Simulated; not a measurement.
A plane-wave DFT run (scalar-relativistic PAW potentials unless the input names others): input and command.

```yaml
crystal:
  lattice:
    - [9.0, 0.0, 0.0]
    - [0.0, 9.3, 0.0]
    - [0.0, 0.0, 4.0187913916]
  atoms:
    - { symbol: Na, position: [0.5, 0.5, 0.0], spin: 0.5 }
    - { symbol: H, position: [0.5, 0.5, 0.5] }
basis:
  ecutwfc: 420
kpoints:
  mp_grid: { grid: [1, 1, 15] }
hamiltonian:
  xc: pbesol
scf:
  occupations: { method: gaussian, width: 0.05 }
  mixing: { algorithm: anderson, beta: 0.001, ndim: 1 }
  max_iter: 80
output:
  forces: true
  eigenvalues: true
  stress: true
magnetization:
  spin_polarized: true
```

```bash
dft run input.yaml --threads 2 --pin off --max-ram 5120MiB --backend cpu --events-out ev --progress --plain --runs-dir out
```

Abridged log:
```
Pseudopotentials: kind: paw
Pseudopotential: Na, paw, valence charge 9, recommended cutoff 420 eV (normal)
Pseudopotential: H, paw, valence charge 1, recommended cutoff 420 eV (normal)
Functional definition: PBEsol
Crystal: 2 atoms, lattice volume = 336.373 Å³
Basis set: ecut = 420 eV, 6597 PW (Γ), exchange–correlation on 128×128×54 points (8 copies of the dense FFT grid, shifted against one another)
Bands: 10, of which v1, the nominal top of the filled ones, is band 5 counted from 1 (4 counted from 0)
Symmetry: 8 space group operations
Space group: Pmmm (ITA 47), of the structure as read, at distance tolerance 7.0e-5 Å
Magnetic group: BNS 47.249 (UNI 347), of the structure as read, at distance tolerance 7.0e-5 Å
k-points: 8 of 15
Initial density: superposition of atomic densities (neutral atoms: chi_scale 0, normalization atom)
Starting moments: Σ|m| = 0.5 μB on 1 of 2 sites
Initial wavefunctions: pseudopotential atomic-orbital guess
Functional: x = pbesol(κ = 0.804, μ = 0.12345679), c = pbesol(β = 0.046)
SCF iter   1: F=—  HF=-1492.149311 eV  |F-HF|=—  |Δ(HF+E_count)|=         —  Δρ=1.66e-2 (↑1.66e-2 ↓1.57e-2) dr2=2.88e0  dr2_m=4.24e-1  M=0.000 μB ∫|m|=0.029 μB  β_m=0.00  ethr=3.10e-3  ⟨swp⟩=5.8  Hψ=1058  notcnv=0
spin=Collinear: Resta preconditioning applied to the charge; magnetization (m = ρ↑ − ρ↓) channel mixes plain (no charge-response kernel on spin).
SCF iter   2: F=—  HF=-1492.145838 eV  |F-HF|=—  |Δ(HF+E_count)|=   3.47e-3  Δρ=1.66e-2 (↑1.66e-2 ↓1.57e-2) dr2=2.88e0  dr2_m=4.23e-1  M=0.000 μB ∫|m|=0.027 μB  β_m=0.00  ethr=3.10e-3  ⟨swp⟩=1.0  Hψ=288  notcnv=0
SCF iter   3: F=—  HF=-1492.142526 eV  |F-HF|=—  |Δ(HF+E_count)|=   3.31e-3  Δρ=1.66e-2 (↑1.66e-2 ↓1.56e-2) dr2=2.87e0  dr2_m=4.22e-1  M=0.000 μB ∫|m|=0.027 μB  β_m=0.00  ethr=3.10e-3  ⟨swp⟩=1.0  Hψ=144  notcnv=0
SCF iter   4: F=—  HF=-1492.139210 eV  |F-HF|=—  |Δ(HF+E_count)|=   3.32e-3  Δρ=1.66e-2 (↑1.66e-2 ↓1.56e-2) dr2=2.86e0  dr2_m=4.22e-1  M=0.000 μB ∫|m|=0.027 μB  β_m=0.00  ethr=3.10e-3  ⟨swp⟩=1.0  Hψ=144  notcnv=0
SCF iter   5: F=—  HF=-1492.135904 eV  |F-HF|=—  |Δ(HF+E_count)|=   3.31e-3  Δρ=1.65e-2 (↑1.65e-2 ↓1.56e-2) dr2=2.85e0  dr2_m=4.21e-1  M=0.000 μB ∫|m|=0.027 μB  β_m=0.00  ethr=3.10e-3  ⟨swp⟩=1.0  Hψ=144  notcnv=0
SCF iter   6: F=—  HF=-1492.132607 eV  |F-HF|=—  |Δ(HF+E_count)|=   3.30e-3  Δρ=1.65e-2 (↑1.65e-2 ↓1.56e-2) dr2=2.84e0  dr2_m=4.20e-1  M=0.000 μB ∫|m|=0.027 μB  β_m=0.00  ethr=3.10e-3  ⟨swp⟩=1.0  Hψ=144  notcnv=0
SCF iter   7: F=—  HF=-1492.129319 eV  |F-HF|=—  |Δ(HF+E_count)|=   3.29e-3  Δρ=1.65e-2 (↑1.65e-2 ↓1.56e-2) dr2=2.84e0  dr2_m=4.19e-1  M=0.000 μB ∫|m|=0.027 μB  β_m=0.00  ethr=3.10e-3  ⟨swp⟩=1.0  Hψ=144  notcnv=0
SCF iter   8: F=—  HF=-1492.126041 eV  |F-HF|=—  |Δ(HF+E_count)|=   3.28e-3  Δρ=1.65e-2 (↑1.65e-2 ↓1.55e-2) dr2=2.83e0  dr2_m=4.18e-1  M=0.000 μB ∫|m|=0.027 μB  β_m=0.00  ethr=3.10e-3  ⟨swp⟩=1.0  Hψ=144  notcnv=0
   ...
SCF iter  61: F=—  HF=-1491.965633 eV  |F-HF|=—  |Δ(HF+E_count)|=   2.76e-3  Δρ=1.54e-2 (↑1.54e-2 ↓1.45e-2) dr2=2.41e0  dr2_m=3.78e-1  M=0.000 μB ∫|m|=0.026 μB  ethr=1.00e-5  ⟨swp⟩=5.3  Hψ=733  notcnv=0
Mixer restart at iter 61: flushing history
iteration 61: the SCF's residuals had fallen too slowly under its mixing. It goes on by minimising its free energy, and can end on another state than longer mixing would; under `scf.algorithm: density_mixing` no SCF does so, but by `scf.convergence.dm_fallback`
SCF iter  62: F=—  HF=-1491.182744 eV  |F-HF|=—  |Δ(HF+E_count)|=   7.83e-1  Δρ=3.23e-3 (↑3.00e-3 ↓3.23e-3) dr2=1.00e-1  dr2_m=5.57e-4  M=0.000 μB ∫|m|=0.003 μB  ethr=1.00e-5  ⟨swp⟩=5.5  Hψ=1872  notcnv=0
SCF iter  63: F=—  HF=-1491.159667 eV  |F-HF|=—  |Δ(HF+E_count)|=   2.31e-2  Δρ=3.67e-4 (↑3.67e-4 ↓1.62e-4) dr2=4.53e-4  dr2_m=3.65e-5  M=0.000 μB ∫|m|=0.001 μB  ethr=1.00e-5  ⟨swp⟩=6.0  Hψ=1176  notcnv=0
SCF iter  64: F=—  HF=-1491.159385 eV  |F-HF|=—  |Δ(HF+E_count)|=   2.82e-4  Δρ=1.30e-5 (↑6.71e-6 ↓1.30e-5) dr2=8.17e-7  dr2_m=1.26e-7  M=0.000 μB ∫|m|=0.000 μB  ethr=4.53e-6  ⟨swp⟩=4.9  Hψ=895  notcnv=0
SCF iter  65: F=—  HF=-1491.159385 eV  |F-HF|=—  |Δ(HF+E_count)|=   1.29e-7  Δρ=2.20e-6 (↑1.96e-6 ↓2.20e-6) dr2=4.78e-8  dr2_m=1.44e-10  M=0.000 μB ∫|m|=0.000 μB  ethr=1.00e-9  ⟨swp⟩=4.2  Hψ=688  notcnv=0
SCF iter  66: F=—  HF=-1491.159385 eV  |F-HF|=—  |Δ(HF+E_count)|=   1.40e-8  Δρ=2.85e-7 (↑2.85e-7 ↓1.05e-7) dr2=2.07e-10  dr2_m=4.64e-11  M=0.000 μB ∫|m|=0.000 μB  ethr=4.78e-10  ⟨swp⟩=2.0  Hψ=449  notcnv=0
SCF iter  67: F=-1491.159385 eV  HF=-1491.159385 eV  |F-HF|=2.50e-12  |Δ(HF+E_count)|=  8.87e-12  Δρ=2.74e-8 (↑1.09e-8 ↓2.74e-8) dr2=1.76e-12  dr2_m=2.74e-13  M=0.000 μB ∫|m|=0.000 μB  ethr=2.07e-12  ⟨swp⟩=1.0  Hψ=454  notcnv=0
SCF iter  68: F=-1491.159385 eV  HF=-1491.159385 eV  |F-HF|=1.59e-12  |Δ(HF+E_count)|=  4.55e-13  Δρ=2.74e-8 (↑1.09e-8 ↓2.74e-8) dr2=1.76e-12  dr2_m=2.74e-13  M=0.000 μB ∫|m|=0.000 μB  ethr=1.00e-12  ⟨swp⟩=1.0  Hψ=453  notcnv=0
SCF 1 converged in 68 iterations: F = -1491.159385 eV  dr2 = 1.76e-12
WARN: the starting moments were not kept: the SCF closed with an absolute magnetisation of 1.2e-7 μB, where they sum to 0.5 μB in size (1 site). That is at most 0.1 of that sum. Measured as dr2_m measures the in/out step, that magnetisation stands 7.4e-15 eV from none, at or under the dr2_threshold of 1.0e-7 eV: it is no larger than a step whose dr2_m would equal this threshold. The system may hold no moment; this SCF shows only that its start led to no more than that. To try another start: raise the starting moments (crystal.atoms[].spin, magnetization.per_species, magnetization.initial_magne ...
SCF converged after 68 iterations
Magnetization: 0.0000 μB (5.0000 up, 5.0000 down)
Absolute magnetization: 0.0000 μB (∫|ρ↑−ρ↓|, with the PAW one-centre terms)
Spin contamination: 0.0000 ħ² per cell (⟨S²⟩ above its minimum at these occupations)
Per-site moments (μB) at R_I (Å): [(-9.35610666e-9, 0.82887572), (-2.59323166e-8, 0.82887572)]
Free energy (F): -1491.159385 eV
Harris-Foulkes:  -1491.159385 eV  (|F-HF|=1.59e-12)
Internal energy: -1491.159385 eV  (E = F + TS)
E sigma→0 (E₀):  -1491.159385 eV
Fermi energy:    -2.119142 eV
--- Forces (eV/Å), atoms counted from 1 ---
  atom   1  Na     0.00000000     0.00000000     0.00000000
  atom   2  H      0.00000000     0.00000000     0.00000000
--- Stress (GPa, compression-positive) ---
       -0.009348       0.000000       0.000000
        0.000000      -0.006992       0.000000
        0.000000       0.000000      -0.012709
  P = ⅓ Tr σ = -0.0097 GPa (-0.097 kbar)
```

One setting here is unusual or wrong in general: mixing far too weak (scf.mixing: not typed → {"algorithm": "anderson", "beta": 0.001, "ndim": 1}). For this cell it did little harm to the result: the run converged in 68 SCF iterations with an energy at zero smearing within 0.01 meV/atom of the reference's, pressure -0.01 GPa (averaged over a cell that holds vacuum), largest force 0.000 eV/Å, gap on the mesh 3.92 eV. A reference run on usual settings, whose relaxation ended at this geometry, converged, and the end of its own relaxation has pressure -0.01 GPa (averaged over a cell that holds vacuum), largest force 0.000 eV/Å, gap on the mesh 3.92 eV.

The run took 14 s on 2 threads of Intel(R) Xeon(R) Platinum 8488C (Sapphire Rapids) (shared host), peak memory 0.51 GiB.